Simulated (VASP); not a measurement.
# MoSe₂: forms and broadenings of the independent-particle spectrum

MoSe₂, P6_3/mmc (no. 194), 6 atoms in the cell. PBE, independent-particle dielectric function; PAW potentials Mo_sv, Se (PBE set).

## Input

INCAR.step1:
```
  PREC = Accurate
  ENCUT = 290
  ISMEAR = 0
  SIGMA = 0.02
  EDIFF = 1E-8
  LASPH = T
  KPAR = 4
  LWAVE = F
  LCHARG = F
  LEPSILON = T
```

INCAR.step2, as INCAR.step1 but for:
```
- LWAVE = F
- LEPSILON = T
+ LWAVE = T
+ NBANDS = 90
```

INCAR.step3:
```
  PREC = Accurate
  ENCUT = 290
  ISMEAR = 0
  SIGMA = 0.02
  EDIFF = 1E-7
  LASPH = T
  KPAR = 4
  LWAVE = F
  LCHARG = F
  LOPTICS = T
  NBANDS = 90
  NEDOS = 2000
  CSHIFT = 0.1
  ALGO = None
  NELM = 1
  ISTART = 1
```

INCAR.step4, as INCAR.step3 but for:
```
+ LNABLA = T
```

INCAR.step5, as INCAR.step4 but for:
```
- LNABLA = T
+ LPEAD = T
+ IPEAD = 3
```

INCAR.step6, as INCAR.step5 but for:
```
- IPEAD = 3
+ IPEAD = 1
```

INCAR.step7 changes the same tag again: IPEAD = 4.

INCAR.step8, as INCAR.step7 but for:
```
- CSHIFT = 0.1
- LPEAD = T
- IPEAD = 4
+ CSHIFT = 0.05
```

INCAR.step9, as INCAR.step8 but for:
```
- CSHIFT = 0.05
+ CSHIFT = 0.5
```

INCAR.step10 changes the same tag again: CSHIFT = 0.3.

INCAR.step11, as INCAR.step10 but for:
```
- ISMEAR = 0
- CSHIFT = 0.3
+ ISMEAR = -5
+ CSHIFT = 0.1
```

INCAR.step12, as INCAR.step11 but for:
```
- ISMEAR = -5
- SIGMA = 0.02
+ ISMEAR = 0
+ SIGMA = 0.2
```

INCAR.step13, as INCAR.step12 but for:
```
- SIGMA = 0.2
+ SIGMA = 0.02
+ OMEGAMAX = 12
```

INCAR.step14, as INCAR.step13 but for:
```
- OMEGAMAX = 12
+ OMEGAMAX = 60
```

KPOINTS:
```
k-points
0
Gamma
  8 8 2
```

POSCAR:
```
MoSe2
1.0
    3.2880000000      0.0000000000      0.0000000000
   -1.6440000000      2.8474915276      0.0000000000
    0.0000000000      0.0000000000     12.9000000000
Mo Se
2 4
Direct
    0.6666666667      0.3333333333      0.7500000000
    0.3333333333      0.6666666667      0.2500000000
    0.6666666667      0.3333333333      0.3750000000
    0.3333333333      0.6666666667      0.8750000000
    0.6666666667      0.3333333333      0.1250000000
    0.3333333333      0.6666666667      0.6250000000
```

Commands (each step's output is kept before the next begins):
```
cat potpaw_PBE.64/Mo_sv/POTCAR potpaw_PBE.64/Se/POTCAR > POTCAR
cp INCAR.step1 INCAR
mpirun -np 4 vasp_std > vasp.out
rm WAVECAR CHG
cp INCAR.step2 INCAR
mpirun -np 4 vasp_std > vasp.out
cp INCAR.step3 INCAR
mpirun -np 4 vasp_std > vasp.out
cp INCAR.step4 INCAR
mpirun -np 4 vasp_std > vasp.out
cp INCAR.step5 INCAR
mpirun -np 4 vasp_std > vasp.out
cp INCAR.step6 INCAR
mpirun -np 4 vasp_std > vasp.out
cp INCAR.step7 INCAR
mpirun -np 4 vasp_std > vasp.out
cp INCAR.step8 INCAR
mpirun -np 4 vasp_std > vasp.out
cp INCAR.step9 INCAR
mpirun -np 4 vasp_std > vasp.out
cp INCAR.step10 INCAR
mpirun -np 4 vasp_std > vasp.out
cp INCAR.step11 INCAR
mpirun -np 4 vasp_std > vasp.out
cp INCAR.step12 INCAR
mpirun -np 4 vasp_std > vasp.out
cp INCAR.step13 INCAR
mpirun -np 4 vasp_std > vasp.out
cp INCAR.step14 INCAR
mpirun -np 4 vasp_std > vasp.out
```

## Result

- Direct gap on the mesh (eV): 1.64
- Gap on the mesh (eV): 0.93
- Bands: 90

One ground state, settings moved in the last step alone:

| Settings | ε at zero frequency | Mean energy of the absorption, weighted by Im ε (eV) | Time (s) |
|---|---|---|---|
| longitudinal form, CSHIFT 0.1 | 15.03 | 5.45 | 6 |
| transversal form (LNABLA) | 14.49 | 5.51 | 5 |
| finite differences (LPEAD), order 3 | 14.73 | 5.49 | 9 |
| finite differences (LPEAD), order 1 | 14.02 | 5.60 | 6 |
| finite differences (LPEAD), order 4 | 14.79 | 5.48 | 10 |
| CSHIFT 0.5 | 14.69 | 5.53 | 5 |
| CSHIFT 0.3 | 14.91 | 5.48 | 5 |
| tetrahedron method | 14.75 | 5.49 | 6 |
| SIGMA 0.2 | 15.06 | 5.45 | 5 |
| OMEGAMAX 12, which cuts the spectrum short | 14.49 | 5.42 | 5 |
| OMEGAMAX 60 | 15.03 | 5.45 | 5 |

The mean energy covers the spectrum up to 12 eV.

On the same mesh, density-functional perturbation theory with local fields gives ε = 13.47.

Limits: The 8×8×2 mesh is coarse for a spectrum: peaks stand apart that a denser mesh merges; ε and the spectrum are means over the tensor's diagonal, which can differ by direction here.

VASP 6.6.1 took 177 s on 4 cores (Intel Xeon Platinum 8559C (Emerald Rapids)), a shared host.
